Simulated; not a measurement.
# MnAu (P4/mmm): notebook

One crystal, MnAu, is run at these levels: PBEsol; tasks: single point, equation of state.

Everything below comes from runs of the program. Logs are shortened: lines on timing, memory, paths and dates and some standing lists are left out, and cuts for length are marked.

### Step 1. The crystal as given

Symmetry: P4/mmm, No. 123, tetragonal system. The conventional cell has a = 3.189 Å, b = 3.189 Å, c = 3.310 Å, α = 90.00°, β = 90.00°, γ = 90.00°. Au (site symmetry 4/mmm) is surrounded by 8 Mn at 2.80 Å and 4 Au at 3.19 Å. Mn (site symmetry 4/mmm) is surrounded by 8 Au at 2.80 Å and 4 Mn at 3.19 Å.

The cell comes from a database or a generator and needn't be the stable form of this composition.

### Step 2. Single point, PBEsol, collinear spin, ferromagnetic start, 15.82 Å³/atom (volume scaled by 0.94)

input.yaml reads:

```yaml
crystal:
  lattice:
    - [3.1236307145, 0.0, 0.0]
    - [0.0, 3.1236307145, 0.0]
    - [0.0, 0.0, 3.2422958166]
  atoms:
    - { symbol: Au, position: [0.0, 0.0, 0.0] }
    - { symbol: Mn, position: [0.5, 0.5, 0.5], spin: 4.0 }
hamiltonian:
  xc: pbesol
  pseudopotentials: { kind: paw }
magnetization:
  spin_polarized: true
kpoints:
  mp_grid: { grid: [8, 8, 8] }
scf:
  occupations: { method: fermi_dirac, width: 0.05 }
output:
  forces: true
  stress: true
  eigenvalues: true
```

Potentials or basis: built-in PAW.

Command:

```bash
$ dft run input.yaml --threads 2 --pin off --max-ram 5632MiB --backend cpu --events-out ev --progress --plain --runs-dir out
```

The program printed:

```text
Warning: RAYON_NUM_THREADS=2 ignored (pool sized by the plan → 2); use --threads N
Engine: dft, x86_64-unknown-linux-gnu
Pseudopotentials: kind: paw
Pseudopotential: Au, paw, valence charge 19, recommended cutoff 420 eV (normal), Au.paw
Pseudopotential: Mn, paw, valence charge 15, recommended cutoff 420 eV (normal), Mn.paw
Functional definition: PBEsol
  exchange = pbesol_x
  correlation = pbesol_c
Crystal: 2 atoms, lattice volume = 31.635 Å³
Basis set: ecut = 420 eV, 627 PW (Γ), exchange–correlation on 48×48×48 points (8 copies of the dense FFT grid, shifted against one another)
Bands: 23, of which v1, the nominal top of the filled ones, is band 17 counted from 1 (16 counted from 0)
Symmetry: 16 space group operations
Space group: P4/mmm (ITA 123), of the structure as read, at distance tolerance 3.2e-5 Å
Magnetic group: BNS 123.339 (UNI 999), of the structure as read, at distance tolerance 3.2e-5 Å
k-points: 75 of 512
Non-local potential: Au, projectors of the file, l = 0: 3, l = 1: 2, l = 2: 2, l = 3: 1
Non-local potential: Mn, projectors of the file, l = 0: 3, l = 1: 2, l = 2: 3, l = 3: 1
PAW form: soft (Blöchl's): semilocal exchange-correlation on the pseudo side does not see the compensation charge
PAW frozen core: Au, regenerated for the run's functional, and the local potential with it (the file was generated under x = pbe(κ = 0.804, μ = 0.2195149727645171), c = pbe(β = 0.06672455060314922))
PAW frozen core: Mn, regenerated for the run's functional, and the local potential with it (the file was generated under x = pbe(κ = 0.804, μ = 0.2195149727645171), c = pbe(β = 0.06672455060314922))
PAW one-centre angular grid: Au, 590 points (default); XC on 64 Gauss nodes
PAW one-centre angular grid: Mn, 590 points (default); XC on 64 Gauss nodes
Initial density: superposition of atomic densities (chi_scale 0.1, normalization cell, long waves kept (reshape's long-wave potential 0.00 eV rms))
Starting moments: Σ|m| = 4 μB on 1 of 2 sites
Initial wavefunctions: pseudopotential atomic-orbital guess
Functional: x = pbesol(κ = 0.804, μ = 0.12345679012345678), c = pbesol(β = 0.046)
SCF iter   1: F=—  HF=-16879.921382 eV  |F-HF|=—  |Δ(HF+E_count)|=         —  Δρ=2.09e-1 (↑1.45e-1 ↓2.09e-1)  dr2=5.78e1  dr2_m=3.51e-1  M=3.567 μB ∫|m|=3.583 μB  β_m=0.30  ethr=3.10e-3  ⟨swp⟩=4.5  Hψ=12631  notcnv=0
Mixer restart at iter 1: flushing history
preconditioner: auto → none  [metal: Δε(μ)=0.007 eV  Ē_g=7.944 eV  σ=0.050 eV  W_gap=0.03  n_scr=6 (ndim 8)  ℏωp=28.0 eV  f_vac=0.000  D(μ)=4.00/eV (n_scr^D=56)  sad-step TF]
SCF iter   2: F=—  HF=-16876.875451 eV  |F-HF|=—  |Δ(HF+E_count)|=    3.05e0  Δρ=5.75e-2 (↑5.08e-2 ↓5.75e-2)  dr2=6.75e0  dr2_m=1.73e-2  M=3.845 μB ∫|m|=3.899 μB  β_m=0.35  ethr=3.10e-3  ⟨swp⟩=3.1  Hψ=8780  notcnv=0  defer=39
SCF iter   3: F=—  HF=-16875.654166 eV  |F-HF|=—  |Δ(HF+E_count)|=    1.22e0  Δρ=1.76e-2 (↑1.76e-2 ↓1.61e-2)  dr2=1.96e-1  dr2_m=1.87e-2  M=3.877 μB ∫|m|=3.980 μB  β_m=0.46  ethr=3.10e-3  ⟨swp⟩=3.0  Hψ=6981  notcnv=0  defer=61
SCF iter   4: F=—  HF=-16875.641027 eV  |F-HF|=—  |Δ(HF+E_count)|=   1.31e-2  Δρ=2.02e-2 (↑1.33e-2 ↓2.02e-2)  dr2=2.94e-1  dr2_m=5.93e-3  M=3.908 μB ∫|m|=4.032 μB  β_m=0.43  ethr=5.77e-4  ⟨swp⟩=2.9  Hψ=8288  notcnv=0  defer=85
SCF iter   5: F=—  HF=-16875.667437 eV  |F-HF|=—  |Δ(HF+E_count)|=   2.64e-2  Δρ=1.42e-2 (↑4.16e-3 ↓1.42e-2)  dr2=1.08e-1  dr2_m=1.57e-2  M=3.944 μB ∫|m|=4.077 μB  β_m=0.62  ethr=5.77e-4  ⟨swp⟩=2.3  Hψ=5267  notcnv=0  defer=92
SCF iter   6: F=—  HF=-16875.668713 eV  |F-HF|=—  |Δ(HF+E_count)|=   1.28e-3  Δρ=7.17e-3 (↑2.17e-3 ↓7.17e-3)  dr2=2.09e-2  dr2_m=4.84e-3  M=3.952 μB ∫|m|=4.091 μB  β_m=0.81  ethr=3.19e-4  ⟨swp⟩=2.1  Hψ=4638  notcnv=0  defer=92
SCF iter   7: F=—  HF=-16875.666834 eV  |F-HF|=—  |Δ(HF+E_count)|=   1.88e-3  Δρ=1.50e-3 (↑1.37e-3 ↓1.50e-3)  dr2=3.13e-4  dr2_m=5.44e-4  M=3.958 μB ∫|m|=4.101 μB  β_m=0.82  ethr=6.15e-5  ⟨swp⟩=2.0  Hψ=5074  notcnv=0  defer=91
SCF iter   8: F=—  HF=-16875.666797 eV  |F-HF|=—  |Δ(HF+E_count)|=   3.77e-5  Δρ=9.91e-4 (↑5.09e-4 ↓9.91e-4)  dr2=3.28e-4  dr2_m=1.32e-4  M=3.957 μB ∫|m|=4.101 μB  β_m=0.91  ethr=9.21e-7  ⟨swp⟩=2.2  Hψ=4505  notcnv=0  defer=91
SCF iter   9: F=—  HF=-16875.666746 eV  |F-HF|=—  |Δ(HF+E_count)|=   5.03e-5  Δρ=4.04e-4 (↑1.29e-4 ↓4.04e-4)  dr2=9.23e-5  dr2_m=1.19e-5  M=3.957 μB ∫|m|=4.101 μB  β_m=0.91  ethr=9.21e-7  ⟨swp⟩=1.0  Hψ=3459  notcnv=0  defer=91
SCF iter  10: F=—  HF=-16875.666734 eV  |F-HF|=—  |Δ(HF+E_count)|=   1.19e-5  Δρ=4.28e-5 (↑1.08e-5 ↓4.28e-5)  dr2=1.25e-6  dr2_m=9.41e-8  M=3.957 μB ∫|m|=4.101 μB  β_m=0.96  ethr=2.72e-7  ⟨swp⟩=1.9  Hψ=4170  notcnv=0  defer=91
SCF iter  11: F=—  HF=-16875.666734 eV  |F-HF|=—  |Δ(HF+E_count)|=   1.62e-7  Δρ=5.98e-6 (↑4.38e-6 ↓5.98e-6)  dr2=3.38e-8  dr2_m=1.10e-9  M=3.957 μB ∫|m|=4.101 μB  β_m=0.98  ethr=3.67e-9  ⟨swp⟩=2.0  Hψ=4568  notcnv=0  defer=91
SCF iter  12: F=-16875.666734 eV  HF=-16875.666734 eV  |F-HF|=1.60e-10  |Δ(HF+E_count)|=   1.27e-9  Δρ=4.77e-7 (↑2.89e-7 ↓4.77e-7)  dr2=1.70e-10  dr2_m=4.90e-12  M=3.957 μB ∫|m|=4.101 μB  ethr=9.93e-11  ⟨swp⟩=4.9  Hψ=12708  notcnv=0
SCF 1 converged in 12 iterations: F = -16875.666734 eV  dr2 = 1.70e-10
the search or the solves at the SCF's close seem to have found levels that the self-consistency loop had missed (the run counts 1). By its estimate they hold under 1e-12 electrons; where the run keeps them, the occupations were computed again with them
SCF converged after 12 iterations
Magnetization: 3.9568 μB (18.9784 up, 15.0216 down)
Absolute magnetization: 4.1027 μB (∫|ρ↑−ρ↓|, with the PAW one-centre terms)
Spin contamination: 0.1237 ħ² per cell (⟨S²⟩ above its minimum at these occupations)
Per-site moments (μB) at R_I (Å): [(0.08730367905941025, 1.130178861147839), (3.7798695252124266, 1.130178861147839)]
Free energy (F): -16875.666734 eV
Harris-Foulkes:  -16875.666734 eV  (|F-HF|=1.60e-10)
Internal energy: -16875.657194 eV  (E = F + TS)
E sigma→0 (E₀):  -16875.661964 eV
Entropy (-TS):   -0.009540 eV (-4.770 meV/atom)
Fermi energy:    18.240784 eV
--- Per-component energies (eV) ---
  E_band       = -456.503667
  E_kinetic    = 905.607260
  E_local      = -3604.972845  (includes V_loc(G=0)·N_el)
  E_nonlocal   = 325.394152
  E_hartree    = 1501.081411
  E_xc         = -338.525448
  E_vxc        = -418.451968  (∫ρ·V_xc dr)
  E_paw        = -10839.270294  (= ΣΔE_a)
  E_vpaw       = -666.244045  (= ΣTr[D̂ρ^β])
  E_aug_tail   = 0.001381  (compensation charges beyond the density's cutoff)
  E_ewald      = -4825.451940
  E_core_change = 0.479129  (= ΣΔE_core)
  E_smearing   = -0.009540  (= −TS)
  E_closure    = 0.000000  (closes the sum)
  Σ components = -16875.666734   (vs F -16875.666734, Δ=0.00e0)
--- Forces (eV/Å), atoms counted from 1 ---
  atom   1  Au    -0.00000000    -0.00000000     0.00000000
  atom   2  Mn     0.00000000    -0.00000000     0.00000000
  max |Σ_I F_I| component: 8.16e-29 eV/Å
--- Stress (GPa, compression-positive) ---
       -1.140497       0.000000       0.000000
        0.000000      -1.140497       0.000000
        0.000000       0.000000      -1.985214
  P = ⅓ Tr σ = -1.4221 GPa (-14.221 kbar)
--- Band table (eV; the first three rows and the last of 150) ---
  k-point 0 ↑: bands = ["-87.9577", "-62.8223", "-39.3337", "-39.3177", "-39.3177", "-31.6926", "-31.6705", "-31.6705", "8.5873", "11.6534", "11.6546", "13.6994", "13.6994", "13.8996", "15.8064", "15.9860", "16.8305", "16.8754", "16.8754", "23.7507", "24.8815", "24.8815", "30.1094"]
  k-point 1 ↑: bands = ["-87.9576", "-62.8221", "-39.3375", "-39.3173", "-39.3173", "-31.6961", "-31.6704", "-31.6704", "8.8512", "11.7469", "11.7930", "13.6780", "13.6780", "13.9628", "15.6828", "16.0102", "16.6548", "16.6548", "16.7500", "22.2817", "25.4443", "25.4443", "31.2289"]
  k-point 2 ↑: bands = ["-87.9574", "-62.8216", "-39.3468", "-39.3163", "-39.3163", "-31.7048", "-31.6704", "-31.6704", "9.5869", "11.9975", "12.1631", "13.6291", "13.6291", "14.1320", "15.3561", "16.0508", "16.1878", "16.1878", "16.5391", "19.7724", "26.9222", "26.9222", "31.3156"]
  k-point 74 ↓: bands = ["-87.8736", "-58.7569", "-39.2613", "-39.2613", "-39.2552", "-27.7221", "-27.7221", "-27.7167", "12.2453", "12.3587", "12.3587", "15.1652", "15.3474", "16.7623", "16.8392", "16.8392", "20.3716", "20.4745", "21.6251", "25.2028", "25.2028", "25.4656", "25.5526"]
```

It took 15 s on 2 threads of Intel Xeon at 2.50GHz (Skylake/Cascade Lake), shared host; peak memory 0.42 GiB.

What came out:

```
Free energy            : -16875.6667 eV
Pressure               : -1.4 GPa
Band gap on the k mesh : none (metal or under the smearing width)
Net moment             : 3.96 μB per cell
Absolute moment        : 4.10 μB per cell
Site moments           : Au +0.09; Mn +3.78 μB
```

Caveat: the PAW data sets come from PBE, with cores solved anew for the run's functional, which leaves a small shift of forces and pressure.

### Step 3. Single point, PBEsol, collinear spin, ferromagnetic start, 16.15 Å³/atom (volume scaled by 0.96)

Changes to input.yaml since step 2:

```diff
@@ -2,5 +2,5 @@
   lattice:
-    - [3.1236307145, 0.0, 0.0]
-    - [0.0, 3.1236307145, 0.0]
-    - [0.0, 0.0, 3.2422958166]
+    - [3.1456288387, 0.0, 0.0]
+    - [0.0, 3.1456288387, 0.0]
+    - [0.0, 0.0, 3.265129638]
   atoms:
```

Potentials or basis: built-in PAW.

Command:

```bash
$ dft run input.yaml --threads 2 --pin off --max-ram 5632MiB --backend cpu --events-out ev --progress --plain --runs-dir out
```

It took 15 s on 2 threads of Intel Xeon at 2.50GHz (Skylake/Cascade Lake), shared host; peak memory 0.42 GiB.

It converged, with:

```
Free energy            : -16875.6555 eV
Pressure               : -3.9 GPa
Band gap on the k mesh : none (metal or under the smearing width)
Net moment             : 4.01 μB per cell
Absolute moment        : 4.15 μB per cell
Site moments           : Au +0.08; Mn +3.83 μB
```

Caveat: the PAW data sets come from PBE, with cores solved anew for the run's functional, which leaves a small shift of forces and pressure.

### Step 4. Single point, PBEsol, collinear spin, ferromagnetic start, 16.49 Å³/atom (volume scaled by 0.98)

Changes to input.yaml since step 3:

```diff
@@ -2,5 +2,5 @@
   lattice:
-    - [3.1456288387, 0.0, 0.0]
-    - [0.0, 3.1456288387, 0.0]
-    - [0.0, 0.0, 3.265129638]
+    - [3.1673235162, 0.0, 0.0]
+    - [0.0, 3.1673235162, 0.0]
+    - [0.0, 0.0, 3.287648485]
   atoms:
```

Command:

```bash
$ dft run input.yaml --threads 2 --pin off --max-ram 5632MiB --backend cpu --events-out ev --progress --plain --runs-dir out
```

It took 15 s on 2 threads of Intel Xeon at 2.50GHz (Skylake/Cascade Lake), shared host; peak memory 0.42 GiB.

Results (log left out):

- Free energy: -16875.6347 eV
- Pressure: -6.0 GPa
- Band gap on the k mesh: none (metal or under the smearing width)
- Net moment: 4.06 μB per cell
- Absolute moment: 4.21 μB per cell
- Site moments: Au +0.08; Mn +3.88 μB

Caveat: the PAW data sets come from PBE, with cores solved anew for the run's functional, which leaves a small shift of forces and pressure.

### Step 5. Single point, PBEsol, collinear spin, ferromagnetic start, 16.83 Å³/atom

Changes to input.yaml since step 4:

```diff
@@ -2,5 +2,5 @@
   lattice:
-    - [3.1673235162, 0.0, 0.0]
-    - [0.0, 3.1673235162, 0.0]
-    - [0.0, 0.0, 3.287648485]
+    - [3.188725, 0.0, 0.0]
+    - [0.0, 3.188725, 0.0]
+    - [0.0, 0.0, 3.309863]
   atoms:
@@ -21 +21,5 @@
   eigenvalues: true
+  write_density: true
+  write_potential: true
+  elf: true
+  volumetric_format: npy
```

Command:

```bash
$ dft run input.yaml --threads 2 --pin off --max-ram 5632MiB --backend cpu --events-out ev --progress --plain --runs-dir out
```

Run time: 17 s. Hardware: 2 threads of Intel Xeon at 2.50GHz (Skylake/Cascade Lake), shared host; peak memory 0.42 GiB.

Results (log left out):

- Free energy: -16875.6057 eV
- Pressure: -7.8 GPa
- Band gap on the k mesh: none (metal or under the smearing width)
- Net moment: 4.11 μB per cell
- Absolute moment: 4.25 μB per cell
- Site moments: Au +0.08; Mn +3.93 μB

Caveat: the PAW data sets come from PBE, with cores solved anew for the run's functional, which leaves a small shift of forces and pressure.

### Step 6. Single point, PBEsol, collinear spin, ferromagnetic start, 17.16 Å³/atom (volume scaled by 1.02)

Changes to input.yaml since step 5:

```diff
@@ -2,5 +2,5 @@
   lattice:
-    - [3.188725, 0.0, 0.0]
-    - [0.0, 3.188725, 0.0]
-    - [0.0, 0.0, 3.309863]
+    - [3.2098429995, 0.0, 0.0]
+    - [0.0, 3.2098429995, 0.0]
+    - [0.0, 0.0, 3.3317832613]
   atoms:
```

Potentials or basis: built-in PAW.

Command:

```bash
$ dft run input.yaml --threads 2 --pin off --max-ram 5632MiB --backend cpu --events-out ev --progress --plain --runs-dir out
```

Run time: 16 s. Hardware: 2 threads of Intel Xeon at 2.50GHz (Skylake/Cascade Lake), shared host; peak memory 0.42 GiB.

The run converged. Its results:

```
Free energy            : -16875.5694 eV
Pressure               : -9.5 GPa
Band gap on the k mesh : none (metal or under the smearing width)
Net moment             : 4.16 μB per cell
Absolute moment        : 4.30 μB per cell
Site moments           : Au +0.08; Mn +3.98 μB
```

Caveat: the PAW data sets come from PBE, with cores solved anew for the run's functional, which leaves a small shift of forces and pressure.

### Step 7. Single point, PBEsol, collinear spin, ferromagnetic start, 17.50 Å³/atom (volume scaled by 1.04)

Changes to input.yaml since step 6:

```diff
@@ -2,5 +2,5 @@
   lattice:
-    - [3.2098429995, 0.0, 0.0]
-    - [0.0, 3.2098429995, 0.0]
-    - [0.0, 0.0, 3.3317832613]
+    - [3.2306867199, 0.0, 0.0]
+    - [0.0, 3.2306867199, 0.0]
+    - [0.0, 0.0, 3.3534188238]
   atoms:
@@ -21,5 +21 @@
   eigenvalues: true
-  write_density: true
-  write_potential: true
-  elf: true
-  volumetric_format: npy
```

Command:

```bash
$ dft run input.yaml --threads 2 --pin off --max-ram 5632MiB --backend cpu --events-out ev --progress --plain --runs-dir out
```

It took 16 s on 2 threads of Intel Xeon at 2.50GHz (Skylake/Cascade Lake), shared host; peak memory 0.42 GiB.

It converged, with:

```yaml
Free_energy: -16875.5264 eV
Pressure: -11.0 GPa
Band_gap_on_the_k_mesh: none (metal or under the smearing width)
Net_moment: 4.20 μB per cell
Absolute_moment: 4.34 μB per cell
Site_moments: Au +0.08; Mn +4.02 μB
```

Caveat: the PAW data sets come from PBE, with cores solved anew for the run's functional, which leaves a small shift of forces and pressure.

### Step 8. Single point, PBEsol, collinear spin, ferromagnetic start, 17.84 Å³/atom (volume scaled by 1.06)

Changes to input.yaml since step 7:

```diff
@@ -2,5 +2,5 @@
   lattice:
-    - [3.2306867199, 0.0, 0.0]
-    - [0.0, 3.2306867199, 0.0]
-    - [0.0, 0.0, 3.3534188238]
+    - [3.2512648972, 0.0, 0.0]
+    - [0.0, 3.2512648972, 0.0]
+    - [0.0, 0.0, 3.3747787553]
   atoms:
```

Command:

```bash
$ dft run input.yaml --threads 2 --pin off --max-ram 5632MiB --backend cpu --events-out ev --progress --plain --runs-dir out
```

Run time: 15 s. Hardware: 2 threads of Intel Xeon at 2.50GHz (Skylake/Cascade Lake), shared host; peak memory 0.43 GiB.

The run converged. Its results:

| Item | Value |
| --- | --- |
| Free energy | -16875.4774 eV |
| Pressure | -12.3 GPa |
| Band gap on the k mesh | none (metal or under the smearing width) |
| Net moment | 4.24 μB per cell |
| Absolute moment | 4.37 μB per cell |
| Site moments | Au +0.08; Mn +4.05 μB |

Caveat: the PAW data sets come from PBE, with cores solved anew for the run's functional, which leaves a small shift of forces and pressure.

### Step 9. Equation of state, PBEsol, collinear spin, ferromagnetic start

Potentials or basis: built-in PAW.

No new run: the results of the series are fitted here.

Results:

- Equilibrium volume: 15.62 Å³/atom (rough: see the caveat)
- Bulk modulus at fixed shape and positions: 123 GPa (rough)

Energy against volume, from the lowest point:
```
volume (Å³/atom)  energy (meV/atom)
          15.818               0.00
          16.154               5.63
          16.491              16.00
          16.827              30.50
          17.164              48.68
          17.500              70.17
          17.837              94.67
```

Caveat: the minimum lies near or beyond the end of the volumes run; the cell was scaled at fixed shape and fractional positions, which overstates the stiffness of a crystal with free parameters, most of all of layers and chains. Spin-orbit coupling is left out, which matters for the levels of Au.
